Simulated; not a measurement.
**Trial inputs on Al3V**

All trials start from this input:

```yaml
crystal:
  lattice:
    - [-1.8707112942, 1.8707112942, 4.1189881939]
    - [1.8707112942, -1.8707112942, 4.1189881939]
    - [1.8707112942, 1.8707112942, -4.1189881939]
  atoms:
    - { symbol: Al, position: [0.5, 0.5, 0.0] }
    - { symbol: Al, position: [0.75, 0.25, 0.5] }
    - { symbol: Al, position: [0.25, 0.75, 0.5] }
    - { symbol: V, position: [0.0, 0.0, 0.0] }
basis:
  ecutwfc: 420
kpoints:
  mp_grid: { grid: [6, 6, 6] }
hamiltonian:
  xc: pbe
scf:
  occupations: { method: gaussian, width: 0.1 }
output:
  forces: true
  stress: true
  eigenvalues: true
```

Command:

```bash
dft run input.yaml --threads 1 --pin off --max-ram 1331MiB --backend cpu --events-out ev --progress --plain --runs-dir out
```

The run converges in 6 SCF iterations on 30 irreducible k-points: pressure 2.87 GPa, no gap. The run took 3.4 s on 1 thread of Arm Neoverse N1, on a shared host, peak memory 0.33 GiB.

Settings here are deliberately varied, not converged. Each trial's input is given as a difference from the reference's; energies are extrapolated to zero smearing where there is one, and pressure is positive in compression. Charged cells sit in a uniform background, and their pressures hang on that convention.

Trial 1:

```diff
 crystal:
   atoms:
-    - { symbol: V, position: [0.0, 0.0, 0.0] }
+    - { symbol: V, position: [0.0, 0.0, 0.0], spin: 0.1 }
 kpoints:
-  mp_grid: { grid: [6, 6, 6] }
+  mp_grid: { grid: [1, 5, 6] }
 scf:
+  lower_state_search: "off"
 output:
+  populations: true
+magnetization:
+  spin_polarized: true
```

The run converges in 15 SCF iterations on 16 irreducible k-points: energy 31.4 meV per atom above the reference, pressure 2.19 GPa, largest force 0.559 eV/Å, gap on the sampled k-points 0.59 eV (the reference is a metal, so it comes from the sampling or the changed settings), cell moment 0.00 μB. It took 8.8 s. It warns that the starting moments were lost; that the mesh lowers the symmetry.

Trial 2:

```diff
 hamiltonian:
-  xc: pbe
+  xc: pbesol
 scf:
+  mixing: { beta: 0.25, ndim: 3, globalisation: backtrack }
+  initial_density: { chi_scale: 0, normalization: atom }
+  max_iter: 61
```

The run converges in 10 SCF iterations on 30 irreducible k-points: pressure -0.11 GPa, no gap. It took 4.8 s.

Trial 3:

```diff
 hamiltonian:
+  dispersion: none
 scf:
-  occupations: { method: gaussian, width: 0.1 }
+  occupations: { method: methfessel_paxton, width: 0.03 }
```

The run converges in 5 SCF iterations on 30 irreducible k-points: pressure 2.85 GPa, no gap. It took 3.2 s.

Trial 4:

```diff
 kpoints:
-  mp_grid: { grid: [6, 6, 6] }
+  mp_grid: { kspacing: 1.2 }
```

The run converges in 7 SCF iterations on 4 irreducible k-points: energy 79.3 meV per atom above the reference, pressure 3.48 GPa, no gap. It took 1.3 s.

Trial 5:

```diff
 scf:
-  occupations: { method: gaussian, width: 0.1 }
+  occupations: { method: cold }
+  mixing: { beta: 0.91 }
+  max_iter: 71
```

The run converges in 7 SCF iterations on 30 irreducible k-points: energy 0.16 meV per atom above the reference, pressure 2.86 GPa, no gap. It took 4.3 s.

Trial 6 (one atom moved):

```diff
 crystal:
   atoms:
-    - { symbol: Al, position: [0.25, 0.75, 0.5] }
+    - { symbol: Al, position: [0.25, 0.8034556029, 0.5534556029] }
-basis:
-  ecutwfc: 420
+basis: {}
 scf:
-  occupations: { method: gaussian, width: 0.1 }
+  occupations: { method: methfessel_paxton, width: 0.0096 }
+  n_extra_bands: 1
```

The run converges in 7 SCF iterations on 68 irreducible k-points: energy 47.7 meV per atom above the reference, pressure 4.12 GPa, largest force 1.912 eV/Å, no gap. It took 13 s.

Trial 7:

```diff
 basis:
-  ecutwfc: 420
+  ecutwfc: "22 Ha"
 hamiltonian:
-  xc: pbe
+  xc: blyp
 output:
+  populations: true
```

The run converges in 7 SCF iterations on 30 irreducible k-points: pressure 6.04 GPa, no gap. It took 7.2 s.

Trial 8 (volume scaled):

```diff
 crystal:
   lattice:
-    - [-1.8707112942, 1.8707112942, 4.1189881939]
-    - [1.8707112942, -1.8707112942, 4.1189881939]
-    - [1.8707112942, 1.8707112942, -4.1189881939]
+    - [-1.9252284356, 1.9252284356, 4.2390256696]
+    - [1.9252284356, -1.9252284356, 4.2390256696]
+    - [1.9252284356, 1.9252284356, -4.2390256696]
 basis:
-  ecutwfc: 420
+  ecutwfc: "33 Ry"
 kpoints:
-  mp_grid: { grid: [6, 6, 6] }
+  mp_grid: { grid: [6, 3, 1], shift: [0.25, 0.25, 0.25] }
 hamiltonian:
-  xc: pbe
+  xc: lda
 scf:
+  algorithm: direct_min
+  max_iter: 80
```

The run converges in 6 SCF iterations on 18 irreducible k-points: pressure -12.06 GPa, largest force 0.088 eV/Å, gap on the sampled k-points 0.29 eV (the reference is a metal, so it comes from the sampling or the changed settings). It took 9.3 s. It warns that the mesh lowers the symmetry.

Trial 9:

```diff
+total_charge: -2
```

The run converges in 11 SCF iterations on 30 irreducible k-points: pressure -29.49 GPa (with the neutralising background of the charged cell), no gap. It took 5.8 s.

Trial 10:

```diff
 scf:
+  mixing: { preconditioner: resta }
+  initial_density: { chi_scale: 0, normalization: atom }
+  max_iter: 93
```

The run converges in 8 SCF iterations on 30 irreducible k-points: the reference's energy to 0.01 meV per atom, pressure 2.87 GPa, no gap. It took 3.8 s.

Trial 11:

```diff
 basis:
+  ecutrho_ratio: 3
 kpoints:
-  mp_grid: { grid: [6, 6, 6] }
+  mp_grid: { grid: [1, 2, 6] }
 hamiltonian:
-  xc: pbe
+  xc: pw92
```

The run converges in 6 SCF iterations on 6 irreducible k-points: pressure -4.49 GPa, largest force 0.650 eV/Å, gap on the sampled k-points 0.78 eV (the reference is a metal, so it comes from the sampling or the changed settings). It took 1.6 s. It warns that the density cutoff lies under the recommended one; that the mesh lowers the symmetry.

Trial 12:

```diff
 kpoints:
-  mp_grid: { grid: [6, 6, 6] }
+  mp_grid: { grid: [1, 6, 1] }
+relax:
+  adjacent_minimum: "off"
+  f_tol: 0.09
+  max_steps: 10
+  cell: {}
```

It warns that the mesh lowers the symmetry. The run stops unconverged after 74 SCF iterations:

```text
Error: variable-cell relaxation did not converge after 10 steps: max|allowed force component| = 1.48e0 eV/Å (threshold 9.0e-2), largest principal stress residual = 1.01e2 GPa on the free part of the cell (threshold 5.0e-2). Raise `relax.max_steps` over both its present limit and 10 …
```

Next try, with these keys changed back:

```diff
-relax:
-  adjacent_minimum: "off"
-  f_tol: 0.09
-  max_steps: 10
-  cell: {}
```

The run converges in 7 SCF iterations on 4 irreducible k-points: energy 918 meV per atom above the reference, pressure 3.03 GPa, largest force 0.628 eV/Å. It took 1.5 s. It warns that the mesh lowers the symmetry.